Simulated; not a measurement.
Fe2O3:

```
CELL_PARAMETERS angstrom
4.36155 -2.51777 0.00000
4.36155 2.51777 0.00000
-2.90627 0.00000 4.58386
ATOMIC_POSITIONS crystal
Fe 0.85527 0.35527 0.06581
Fe 0.64473 0.14473 0.43419
Fe 0.14473 0.64473 0.93419
Fe 0.35527 0.85527 0.56581
O 0.75700 0.94500 0.75200
O 0.05500 0.24300 0.74800
O 0.24300 0.05500 0.24800
O 0.94500 0.75700 0.25200
O 0.44100 0.55900 0.75000
O 0.55900 0.44100 0.25000
```

Base run:

| Item | Value |
| --- | --- |
| Program | unnamed code |
| Functional | PBEsol |
| Potentials or basis | built-in PAW |
| Cutoff | 420 eV (not typed: the program's choice for these potentials) |
| k mesh | 7 × 7 × 6 |
| Occupations | fermi-dirac, width 0.05 eV |
| Spin | no spin polarisation |

Its results: band gap on the k mesh none (metal or under the smearing width); pressure -35.1 GPa; largest force 0.607 eV/Å.

**Question.** The run is repeated on the same cell with these changes: spin from no spin polarisation to collinear spin, ferrimagnetic start. What comes out?

**Answer.** Band gap on the k mesh 0.51 eV, indirect (least direct gap 0.53 eV); pressure -9.2 GPa; net moment 0.00 μB per cell; site moments Fe +3.29, -3.29; O +0.01, -0.01, +0.00 μB; largest force 0.629 eV/Å.

Caveats: the PAW data sets come from PBE, with cores solved anew for the run's functional, which leaves a small shift of forces and pressure; the pressure on the cell as given is tens of GPa (some runs); semilocal functionals often make such compounds metallic where correlation or magnetic order opens a gap, which also shifts bond lengths (some runs); odd divisions of the mesh miss points on the zone boundary, where band edges often lie, so the gap on the mesh can be too wide (some runs).

A k mesh can miss the band edges.

Run times: of two timed runs behind this (PBEsol single point; inputs of 10 atoms), the shorter needed 7.9 s of wall time and the longer 67 s, on 4 threads of Arm Neoverse V2. Launch command: `dft run input.yaml --threads 4 --pin off --max-ram 11264MiB --backend cpu --events-out ev --progress --plain --runs-dir out`. The hosts were shared, so the times are rough. The program was a development build.
